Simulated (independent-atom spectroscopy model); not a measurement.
## LiMnO₂: neutron scattering length density

Material: LiMnO₂, density 4.223 g/cm³ (from a cell in the Crystallography Open Database). Calculated from tabulated bound coherent scattering lengths (real part) and cross sections, with absorption scaled as 1/v; nuclear scattering only.

Input settings:

```yaml
task: "neutron"
elements: ["Li", "Mn", "O"]
counts: [1, 1, 2]
density: 4.223   # g/cm^3
wavelength: 0.5   # A
hydrogen: "none present"
```

Wavelength 0.5 Å.

```
Scattering length density                                : 1.61 × 10⁻⁶ Å⁻²
Critical q                                               : 0.00901 Å⁻¹
Absorption coefficient                                   : 0.631 cm⁻¹
Incoherent coefficient                                   : 0.0358 cm⁻¹
N × coherent cross section (no crystal structure)        : 0.289 cm⁻¹
1/e length, absorption and incoherent                    : 15.0 mm
X-ray scattering length density at Cu Kα (rₑNΣf₁, Henke) : 33.3 × 10⁻⁶ Å⁻²
```
